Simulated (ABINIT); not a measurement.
# NaCl (Pm-3m) in ABINIT: settings compared, part 2 of 2

ABINIT 10.8.3 (patched build). Earlier steps stand in the parts before.

**4. Equation of state, LDA**

The input, run.abi:

```
ndtset 7
getwfk -1
scalecart1 3*0.9795861087
scalecart2 3*0.9864848297
scalecart3 3*0.9932883884
scalecart4 3*1.0000000000
scalecart5 3*1.0066227096
scalecart6 3*1.0131594038
scalecart7 3*1.0196128224

pp_dirpath "./"
pseudos "Cl.hgh, Na.hgh"

acell 6.6181799364 6.6181799364 6.6181799364
rprim
     1.0000000000     0.0000000000     0.0000000000
     0.0000000000     1.0000000000     0.0000000000
     0.0000000000     0.0000000000     1.0000000000
ntypat 2
znucl 17 11
natom 2
typat 1 2
xred
     0.5000000000     0.5000000000     0.5000000000
     0.0000000000     0.0000000000     0.0000000000

ecut 32.0

kptopt 1
ngkpt 8 8 8
nshiftk 1
shiftk 0.0 0.0 0.0

ixc 7

nband 8
occopt 3
tsmear 0.05 eV

nstep 100
tolvrs 1.0e-10

iomode 3
prtwf 1
prtden 0
prteig 0
prtebands 0
enunit 1
```

Potentials or basis: HGH LDA.

On the command line:

```console
abinit run.abi > log 2>&1
```

run.abo:

```text
.Version 10.8.3 of ABINIT
 DATASET    1 : space group Pm -3 m (#221); Bravais cP (primitive cubic)
================================================================================
 Values of the parameters that define the memory need for DATASET  1.
     intxc =       0    ionmov =       0      iscf =       7    lmnmax =       3
     lnmax =       3     mgfft =      36  mpssoang =       2    mqgrid =    3001
     natom =       2  nloc_mem =       1    nspden =       1   nspinor =       1
    nsppol =       1      nsym =      48    n1xccc =       0    ntypat =       2
    occopt =       3   xclevel =       1
       mpw =        2375          nfft =       46656          nkpt =          35
================================================================================
================================================================================
[... 61 lines left out ...]
 DATASET    7 : space group Pm -3 m (#221); Bravais cP (primitive cubic)
================================================================================
 Values of the parameters that define the memory need for DATASET  7.
     intxc =       0    ionmov =       0      iscf =       7    lmnmax =       3
     lnmax =       3     mgfft =      36  mpssoang =       2    mqgrid =    3001
     natom =       2  nloc_mem =       1    nspden =       1   nspinor =       1
    nsppol =       1      nsym =      48    n1xccc =       0    ntypat =       2
    occopt =       3   xclevel =       1
       mpw =        2680          nfft =       46656          nkpt =          35
================================================================================
================================================================================

[... 1158 lines left out ...]
           etotal2    -1.5347231845E+01
           etotal3    -1.5346585837E+01
           etotal4    -1.5345884477E+01
           etotal5    -1.5345127752E+01
           etotal6    -1.5344328769E+01
           etotal7    -1.5343486710E+01
            fcart1    -0.0000000000E+00 -0.0000000000E+00 -0.0000000000E+00
                      -0.0000000000E+00 -0.0000000000E+00 -0.0000000000E+00
            fcart2    -0.0000000000E+00 -0.0000000000E+00 -0.0000000000E+00
                      -0.0000000000E+00 -0.0000000000E+00 -0.0000000000E+00
            fcart3    -0.0000000000E+00 -0.0000000000E+00 -0.0000000000E+00
                      -0.0000000000E+00 -0.0000000000E+00 -0.0000000000E+00
            fcart4    -0.0000000000E+00 -0.0000000000E+00 -0.0000000000E+00
                      -0.0000000000E+00 -0.0000000000E+00 -0.0000000000E+00
            fcart5    -0.0000000000E+00 -0.0000000000E+00 -0.0000000000E+00
                      -0.0000000000E+00 -0.0000000000E+00 -0.0000000000E+00
[... 38 lines left out ...]
                       0.0000000000E+00  0.0000000000E+00  0.0000000000E+00
           xangst1     1.7153483358E+00  1.7153483358E+00  1.7153483358E+00
                       0.0000000000E+00  0.0000000000E+00  0.0000000000E+00
           xangst2     1.7274286517E+00  1.7274286517E+00  1.7274286517E+00
                       0.0000000000E+00  0.0000000000E+00  0.0000000000E+00
           xangst3     1.7393423293E+00  1.7393423293E+00  1.7393423293E+00
                       0.0000000000E+00  0.0000000000E+00  0.0000000000E+00
           xangst4     1.7510949988E+00  1.7510949988E+00  1.7510949988E+00
                       0.0000000000E+00  0.0000000000E+00  0.0000000000E+00
           xangst5     1.7626919925E+00  1.7626919925E+00  1.7626919925E+00
                       0.0000000000E+00  0.0000000000E+00  0.0000000000E+00
           xangst6     1.7741383650E+00  1.7741383650E+00  1.7741383650E+00
                       0.0000000000E+00  0.0000000000E+00  0.0000000000E+00
           xangst7     1.7854389140E+00  1.7854389140E+00  1.7854389140E+00
                       0.0000000000E+00  0.0000000000E+00  0.0000000000E+00
             xred      5.0000000000E-01  5.0000000000E-01  5.0000000000E-01
                       0.0000000000E+00  0.0000000000E+00  0.0000000000E+00
 Calculation completed.
```

Results:

```yaml
Equilibrium_volume: "18.18 Å³/atom (rough: see the caveat)"
Bulk_modulus: 33 GPa (rough)
```

Energy against volume, from the lowest point:
```tsv
volume (Å³/atom)	energy (meV/atom)
20.189	0.00
20.619	7.75
21.048	16.54
21.478	26.08
21.907	36.37
22.337	47.24
22.766	58.70
```

Caveat: the cutoff is too short for stress, so the log's stress isn't used; pressures at fixed basis lie under the slope of the energies; the minimum lies near or beyond the end of the volumes run; HGH potentials are hard and often keep d shells in the core, so these values are rough.

**5. Band structure, LDA**

The input, run.abi:

```
ndtset 2

pp_dirpath "./"
pseudos "Cl.upf, Na.upf"

acell 3*1.0 Angstrom
rprim
     3.5021900000     0.0000000000     0.0000000000
     0.0000000000     3.5021900000     0.0000000000
     0.0000000000     0.0000000000     3.5021900000
ntypat 2
znucl 17 11
natom 2
typat 1 2
xred
     0.5000000000     0.5000000000     0.5000000000
     0.0000000000     0.0000000000     0.0000000000

ecut 44.0

ixc 7

occopt 3
tsmear 0.05 eV

nstep 100

iomode 3
prtwf 0
prteig 0
prtebands 0
prtden1 1
prtvha1 1
prtvclmb1 1
prtpot1 1
prtelf1 1

kptopt1 1
ngkpt1 8 8 8
nshiftk1 1
shiftk1 0.0 0.0 0.0
nband1 12
tolvrs1 1.0e-10

iscf2 -2
getden2 1
nband2 16
nbdbuf2 2
tolwfr2 1.0e-12
kptopt2 -5
ndivsm2 6
prteig2 1
prtvol2 -3
kptbounds2
     0.0000000000     0.0000000000     0.0000000000
     0.0000000000     0.5000000000     0.0000000000
     0.5000000000     0.5000000000     0.0000000000
     0.0000000000     0.0000000000     0.0000000000
     0.5000000000     0.5000000000     0.5000000000
     0.0000000000     0.5000000000     0.0000000000
```

Potentials or basis: PseudoDojo NC SR LDA v0.4 stringent.

On the command line:

```console
abinit run.abi > log 2>&1
```

It converged, with:

```yaml
Free_energy: -1690.8360 eV
Pressure: -3.1 GPa
Band_gap_on_the_k_mesh: 3.60 eV, indirect (least direct gap 4.11 eV)
Band_gap_along_the_path: 3.60 eV, indirect (least direct gap 4.11 eV)
Valence_electrons_inside_the_program's_atomic_spheres: Cl 5.06; Na 7.92
```

Levels at the corners of the path, in eV from the valence-band top:
```csv
point,band 5,band 6,band 7,band 8,band 9,band 10,band 11,band 12
Γ,-13.33,-0.51,-0.51,-0.51,3.60,8.24,8.24,15.28
X,-12.96,-3.05,-0.26,-0.26,6.54,8.25,10.18,11.48
M,-12.69,-2.33,-2.33,0.00,5.19,9.54,10.64,10.64
Γ,-13.33,-0.51,-0.51,-0.51,3.60,8.24,8.24,15.28
R,-12.41,-1.90,-1.90,-1.90,6.75,6.75,6.75,11.31
X,-12.96,-3.05,-0.26,-0.26,6.54,8.25,10.18,11.48
```

A hybrid or GW would open this gap; LDA tends to underestimate it.

**6. Band structure, RPBE**

The input, run.abi:

```
# Datasets: ground state, then fixed potential
ndtset 2

# Pseudopotentials
pp_dirpath "./"
pseudos "Cl.GGA_PBE-JTH.xml, Na.GGA_PBE-JTH.xml"

# Structure
acell 6.6181799364 6.6181799364 6.6181799364
rprim
     1.0000000000     0.0000000000     0.0000000000
     0.0000000000     1.0000000000     0.0000000000
     0.0000000000     0.0000000000     1.0000000000
ntypat 2
znucl 17 11
natom 2
typat 1 2
xred
     0.5000000000     0.5000000000     0.5000000000
     0.0000000000     0.0000000000     0.0000000000

# Plane-wave basis
ecut 45.0
pawecutdg 67.5

# Exchange and correlation
ixc 15

# Bands and occupations
occopt 3
tsmear 0.05 eV

# SCF cycle
nstep 100

# Output
iomode 3
prtwf 0
prteig 0
prtebands 0
enunit 1
prtden1 1

# Dataset 1
kptopt1 1
ngkpt1 8 8 8
nshiftk1 1
shiftk1 0.0 0.0 0.0
nband1 12
tolvrs1 1.0e-9

# Dataset 2: bands along G-X-M-G-R-X
iscf2 -2
getden2 1
nband2 16
nbdbuf2 2
tolwfr2 1.0e-12
kptopt2 -5
ndivsm2 6
prteig2 1
prtvol2 -3
kptbounds2
     0.0000000000     0.0000000000     0.0000000000
     0.0000000000     0.5000000000     0.0000000000
     0.5000000000     0.5000000000     0.0000000000
     0.0000000000     0.0000000000     0.0000000000
     0.5000000000     0.5000000000     0.5000000000
     0.0000000000     0.5000000000     0.0000000000
```

Potentials or basis: JTH PAW PBE v2.0.

On the command line:

```console
abinit run.abi > log 2>&1
```

It converged, with:

```
Free energy                                           : -1723.0781 eV
Pressure                                              : 1.9 GPa
Band gap on the k mesh                                : 4.26 eV, indirect (least direct gap 4.74 eV)
Band gap along the path                               : 4.26 eV, indirect (least direct gap 4.74 eV)
Valence electrons inside the program's atomic spheres : Cl 4.39; Na 7.62
```

Levels at the corners of the path, in eV from the valence-band top:
```tsv
point	band 6	band 7	band 8	band 9	band 10	band 11
Γ	-0.48	-0.48	-0.48	4.26	8.76	8.76
X	-2.87	-0.25	-0.25	7.17	8.82	10.51
M	-2.22	-2.22	0.00	5.78	10.04	11.31
Γ	-0.48	-0.48	-0.48	4.26	8.76	8.76
R	-1.81	-1.81	-1.81	7.32	7.32	7.32
X	-2.87	-0.25	-0.25	7.17	8.82	10.51
```

Caveat: the PAW data sets were made with another functional, which shifts forces and pressure a little.

**7. Band structure, revPBE**

Edit run.abi of step 6 so:

```diff
@@ -1,5 +1,3 @@
-# Datasets: ground state, then fixed potential
 ndtset 2
 
-# Pseudopotentials
 pp_dirpath "./"
@@ -7,4 +5,3 @@
 
-# Structure
-acell 6.6181799364 6.6181799364 6.6181799364
+acell 3.50219 3.50219 3.50219 Angstrom
 rprim
@@ -21,3 +18,2 @@
 
-# Plane-wave basis
 ecut 45.0
@@ -25,13 +21,9 @@
 
-# Exchange and correlation
-ixc 15
+ixc 14
 
-# Bands and occupations
 occopt 3
-tsmear 0.05 eV
+tsmear 0.00183747
 
-# SCF cycle
 nstep 100
 
-# Output
 iomode 3
@@ -40,6 +32,4 @@
 prtebands 0
-enunit 1
 prtden1 1
 
-# Dataset 1
 kptopt1 1
@@ -51,3 +41,2 @@
 
-# Dataset 2: bands along G-X-M-G-R-X
 iscf2 -2
@@ -60,3 +49,2 @@
 prteig2 1
-prtvol2 -3
 kptbounds2
```

On the command line:

```console
abinit run.abi > log 2>&1
```

It converged, with:

```yaml
Free_energy: -1722.6322 eV
Pressure: 1.7 GPa
Band_gap_on_the_k_mesh: 4.24 eV, indirect (least direct gap 4.72 eV)
Band_gap_along_the_path: 4.24 eV, indirect (least direct gap 4.72 eV)
Valence_electrons_inside_the_program's_atomic_spheres: Cl 4.39; Na 7.62
```

Levels at the corners of the path, in eV from the valence-band top:
| point | band 6 | band 7 | band 8 | band 9 | band 10 | band 11 |
| --- | --- | --- | --- | --- | --- | --- |
| Γ | -0.48 | -0.48 | -0.48 | 4.24 | 8.72 | 8.72 |
| X | -2.88 | -0.25 | -0.25 | 7.13 | 8.82 | 10.47 |
| M | -2.23 | -2.23 | 0.00 | 5.77 | 10.00 | 11.29 |
| Γ | -0.48 | -0.48 | -0.48 | 4.24 | 8.72 | 8.72 |
| R | -1.82 | -1.82 | -1.82 | 7.30 | 7.30 | 7.30 |
| X | -2.88 | -0.25 | -0.25 | 7.13 | 8.82 | 10.47 |

Caveat: the PAW data sets were made with another functional, which shifts forces and pressure a little.

**8. The runs side by side**

| level | potentials or basis | cutoff (eV) | fine-grid cutoff | gap on the mesh (eV) | pressure (GPa) |
| --- | --- | --- | --- | --- | --- |
| HCTH407 | JTH PAW PBE v2.0 | 1225 | 1836.77 eV | 4.72 | 2.8 |
| LDA-PZ | JTH PAW LDA v2.0 | 1225 | 1836.77 eV | 3.59 | -3.1 |
| LDA | PseudoDojo NC SR LDA v0.4 stringent | 1197 | - | 3.60 | -3.1 |
| RPBE | JTH PAW PBE v2.0 | 1225 | 1836.77 eV | 4.26 | 1.9 |
| revPBE | JTH PAW PBE v2.0 | 1225 | 1836.77 eV | 4.24 | 1.7 |

Alike in all rows: task band structure; no spin polarisation; cell as given; k mesh 8 × 8 × 8; smearing fermi-dirac 0.05 eV.

Caveats: the PAW data sets were made with another functional, which shifts forces and pressure a little (some runs).

Absolute energies hang on the potentials; compare differences alone.
